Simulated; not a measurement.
# ZrO2 (Fm-3m): band structure with PBE

Aim: the band structure of ZrO2 with PBE.

Everything below comes from runs of the program. Logs are shortened: lines on timing, memory, paths and dates and some standing lists are left out, and cuts for length are marked.

**1. The crystal as given**

It takes space group Fm-3m (No. 225, cubic). Conventional cell: a = 5.090 Å, b = 5.090 Å, c = 5.090 Å, α = 90.00°, β = 90.00°, γ = 90.00°. Zr (site symmetry m-3m) has 8 O at 2.20 Å as nearest neighbours. O (site symmetry -43m) is surrounded by 4 Zr at 2.20 Å.

Measurements of this composition are mostly on another form, of space group No. 14.

**2. Band structure, PBE**

The input, input.yaml:

```yaml
crystal:
  lattice:
    - [0.0, 2.5450727058, 2.5450727058]
    - [2.5450727058, 0.0, 2.5450727058]
    - [2.5450727058, 2.5450727058, 0.0]
  atoms:
    - { symbol: Zr, position: [0.0, 0.0, 0.0] }
    - { symbol: O, position: [0.75, 0.75, 0.75] }
    - { symbol: O, position: [0.25, 0.25, 0.25] }
hamiltonian:
  xc: pbe
  pseudopotentials: { kind: paw }
kpoints:
  mp_grid: { grid: [9, 9, 9] }
  band_path:
    path:
      - [[0.0, 0.0, 0.0], [0.5, 0.0, 0.5], [0.5, 0.25, 0.75], [0.375, 0.375, 0.75], [0.0, 0.0, 0.0], [0.5, 0.5, 0.5], [0.625, 0.25, 0.625], [0.5, 0.25, 0.75], [0.5, 0.5, 0.5], [0.375, 0.375, 0.75]]
      - [[0.625, 0.25, 0.625], [0.5, 0.0, 0.5]]
    npoints: 14
scf:
  occupations: { method: fermi_dirac, width: 0.05 }
  n_extra_bands: 7
output:
  forces: true
  stress: true
  eigenvalues: true
  fatbands: true
  write_density: true
  write_potential: true
  elf: true
  volumetric_format: npy
```

Potentials or basis: built-in PAW.

On the command line:

```
$ dft run input.yaml --threads 2 --pin off --max-ram 5632MiB --backend cpu --events-out ev --progress --plain --runs-dir out
```

Log:

```text
Warning: RAYON_NUM_THREADS=2 ignored (pool sized by the plan → 2); use --threads N
scf.n_extra_bands = 7 over 12 filled bands (N_el = 24.0): the run solves 19 bands
Engine: dft, x86_64-unknown-linux-gnu
Pseudopotentials: kind: paw
Pseudopotential: Zr, paw, valence charge 12, recommended cutoff 420 eV (normal), Zr.paw
Pseudopotential: O, paw, valence charge 6, recommended cutoff 420 eV (normal), O.paw
Functional definition: PBE
  parameter kappa = 0.804
  parameter beta = 0.06672455060314922
  exchange = pbe_x(kappa = kappa, mu = beta*pi^2/3)
  correlation = pbe_c(beta = beta)
Crystal: 3 atoms, lattice volume = 32.971 Å³
Basis set: ecut = 420 eV, 645 PW (Γ), exchange–correlation on 50×50×50 points (8 copies of the dense FFT grid, shifted against one another)
Bands: 19, of which v1, the nominal top of the filled ones, is band 12 counted from 1 (11 counted from 0)
Symmetry: 48 space group operations
Space group: Fm-3m (ITA 225), of the structure as read, at distance tolerance 3.2e-5 Å
k-points: 35 of 729
Non-local potential: Zr, projectors of the file, l = 0: 3, l = 1: 2, l = 2: 2, l = 3: 2
Non-local potential: O, projectors of the file, l = 0: 2, l = 1: 2, l = 2: 1
PAW form: soft (Blöchl's): semilocal exchange-correlation on the pseudo side does not see the compensation charge
PAW one-centre angular grid: Zr, 590 points (default); XC on 64 Gauss nodes
PAW one-centre angular grid: O, 110 points (default); XC on 64 Gauss nodes
Initial density: superposition of atomic densities (neutral atoms: chi_scale 0, normalization atom), corrected by the library's trained network
Initial wavefunctions: pseudopotential atomic-orbital guess
Functional: x = pbe(κ = 0.804, μ = 0.2195149727645171), c = pbe(β = 0.06672455060314922)
SCF iter   1: F=—  HF=-5323.814770 eV  |F-HF|=—  |Δ(HF+E_count)|=         —  Δρ=2.19e-3  dr2=1.07e-3  ethr=1.77e-3  ⟨swp⟩=5.5  Hψ=3042  notcnv=0  defer=16
preconditioner: auto → none  [insulator: Δε(μ)=3.442 eV  Ē_g=19.575 eV  σ=0.050 eV  W_gap=1.00  n_scr=14 (ndim 8)  ℏωp=30.3 eV  f_vac=0.022  D(μ)=0.00/eV (n_scr^D=0)  ε∞_Penn≈3.4]
SCF iter   2: F=—  HF=-5323.814520 eV  |F-HF|=—  |Δ(HF+E_count)|=   2.50e-4  Δρ=1.47e-3  dr2=5.59e-4  ethr=4.47e-6  ⟨swp⟩=2.0  Hψ=1502  notcnv=0  defer=42
SCF iter   3: F=—  HF=-5323.814413 eV  |F-HF|=—  |Δ(HF+E_count)|=   1.07e-4  Δρ=5.82e-4  dr2=1.78e-5  ethr=2.33e-6  ⟨swp⟩=2.2  Hψ=813  notcnv=0  defer=42
SCF iter   4: F=—  HF=-5323.814576 eV  |F-HF|=—  |Δ(HF+E_count)|=   1.63e-4  Δρ=1.72e-4  dr2=1.73e-6  ethr=7.41e-8  ⟨swp⟩=2.0  Hψ=911  notcnv=0  defer=42
iter 5 did not close the SCF: its close was put off for the readings that it lacked (scf_convergence_deferred on its scf_iter line)
SCF iter   5: F=-5323.814584 eV  HF=-5323.814584 eV  |F-HF|=5.17e-8  |Δ(HF+E_count)|=   7.82e-6  Δρ=1.55e-5  dr2=2.86e-8  ethr=7.20e-9  ⟨swp⟩=2.0  Hψ=1040  notcnv=0  defer=42
SCF iter   6: F=-5323.814584 eV  HF=-5323.814584 eV  |F-HF|=5.60e-10  |Δ(HF+E_count)|=   6.48e-8  Δρ=2.56e-6  dr2=1.23e-9  ethr=1.19e-10  ⟨swp⟩=9.9  Hψ=4011  notcnv=0
SCF 1 converged in 6 iterations: F = -5323.814584 eV  dr2 = 1.23e-9
NSCF: frozen V_eff on 142 k-points
SCF converged after 6 iterations
Free energy (F): -5323.814584 eV
Harris-Foulkes:  -5323.814584 eV  (|F-HF|=5.60e-10)
Internal energy: -5323.814584 eV  (E = F + TS)
E sigma→0 (E₀):  -5323.814584 eV
Fermi energy:    13.846259 eV
--- Per-component energies (eV) ---
  E_band       = -60.863139
  E_kinetic    = 687.985676
  E_local      = -1140.085341  (includes V_loc(G=0)·N_el)
  E_nonlocal   = 171.150880
  E_hartree    = 376.553650
  E_xc         = -312.129451
  E_vxc        = -383.070810  (∫ρ·V_xc dr)
  E_paw        = -3268.848712  (= ΣΔE_a)
  E_vpaw       = -149.954821  (= ΣTr[D̂ρ^β])
  E_aug_tail   = 0.005026  (compensation charges beyond the density's cutoff)
  E_ewald      = -1838.446312
  E_smearing   = -0.000000  (= −TS)
  E_closure    = 0.000000  (closes the sum)
  Σ components = -5323.814584   (vs F -5323.814584, Δ=0.00e0)
--- Forces (eV/Å), atoms counted from 1 ---
  atom   1  Zr    -0.00000000    -0.00000000    -0.00000000
  atom   2  O      0.00000000     0.00000000     0.00000000
  atom   3  O      0.00000000     0.00000000     0.00000000
  max |Σ_I F_I| component: 6.94e-18 eV/Å
--- Stress (GPa, compression-positive) ---
        3.689645      -0.000000       0.000000
       -0.000000       3.689645      -0.000000
        0.000000      -0.000000       3.689645
  P = ⅓ Tr σ = 3.6896 GPa (36.896 kbar)
--- Band table (eV; the first three rows and the last of 35) ---
  k-point 0: bands = ["-35.9304", "-13.7498", "-13.7498", "-13.7498", "-6.0464", "-3.4861", "6.9206", "6.9206", "6.9206", "11.6181", "11.6181", "11.6181", "15.5105", "15.5105", "18.7310", "21.5135", "21.5135", "21.5135", "26.5394"]
  k-point 1: bands = ["-35.9250", "-13.8393", "-13.7581", "-13.7581", "-5.8722", "-3.6122", "7.0406", "7.0406", "7.2552", "11.3212", "11.3919", "11.3919", "15.7436", "15.7436", "19.1249", "21.0790", "21.3304", "21.3304", "26.2633"]
  k-point 2: bands = ["-35.9111", "-14.0532", "-13.7790", "-13.7790", "-5.4657", "-3.8687", "7.3492", "7.3492", "8.0866", "10.6839", "10.9526", "10.9526", "16.1367", "16.1367", "19.1606", "20.9496", "20.9496", "21.0464", "25.6399"]
  k-point 34: bands = ["-35.8690", "-14.2687", "-14.1591", "-13.9176", "-4.3548", "-4.2633", "7.2979", "7.7083", "9.4982", "9.9138", "10.8817", "11.8039", "16.5209", "16.7153", "18.4215", "18.6234", "19.6165", "24.2393", "27.6103"]
```

It took 1.9 s on 2 threads of Intel Xeon Platinum 8375C at 2.90GHz (Ice Lake), shared host; peak memory 0.39 GiB.

Results:

| Item | Value |
| --- | --- |
| Free energy | -5323.8146 eV |
| Pressure | 3.7 GPa |
| Band gap on the k mesh | 3.41 eV, indirect (least direct gap 3.89 eV) |
| Band gap along the path | 3.36 eV, indirect (least direct gap 3.80 eV) |

Levels at the corners of the path, in eV from the valence-band top:
| point | band 8 | band 9 | band 10 | band 11 | band 12 | band 13 | band 14 | band 15 | band 16 | band 17 |
| --- | --- | --- | --- | --- | --- | --- | --- | --- | --- | --- |
| Γ | -5.23 | -5.23 | -0.53 | -0.53 | -0.53 | 3.36 | 3.36 | 6.58 | 9.36 | 9.36 |
| X | -3.14 | -3.14 | -1.51 | -1.51 | 0.00 | 3.80 | 4.73 | 5.83 | 7.28 | 7.28 |
| W | -4.66 | -2.38 | -2.38 | -1.38 | -0.20 | 4.44 | 4.58 | 6.29 | 6.29 | 7.42 |
| K | -3.61 | -3.07 | -2.21 | -1.21 | -0.33 | 4.03 | 4.74 | 6.16 | 6.70 | 7.54 |
| Γ | -5.23 | -5.23 | -0.53 | -0.53 | -0.53 | 3.36 | 3.36 | 6.58 | 9.36 | 9.36 |
| L | -4.21 | -2.53 | -2.47 | -1.64 | -1.64 | 4.00 | 4.00 | 6.08 | 8.46 | 8.46 |
| U | -3.61 | -3.07 | -2.21 | -1.21 | -0.33 | 4.03 | 4.74 | 6.16 | 6.70 | 7.54 |
| W | -4.66 | -2.38 | -2.38 | -1.38 | -0.20 | 4.44 | 4.58 | 6.29 | 6.29 | 7.42 |
| L | -4.21 | -2.53 | -2.47 | -1.64 | -1.64 | 4.00 | 4.00 | 6.08 | 8.46 | 8.46 |
| K | -3.61 | -3.07 | -2.21 | -1.21 | -0.33 | 4.03 | 4.74 | 6.16 | 6.70 | 7.54 |
| U | -3.61 | -3.07 | -2.21 | -1.21 | -0.33 | 4.03 | 4.74 | 6.16 | 6.70 | 7.54 |
| X | -3.14 | -3.14 | -1.51 | -1.51 | 0.00 | 3.80 | 4.73 | 5.83 | 7.28 | 7.28 |

Caveat: the k mesh misses the band edges, so the gap on the mesh is wider than the one along the path; the pressure holds a Pulay correction of +0.7 GPa for the finite cutoff.
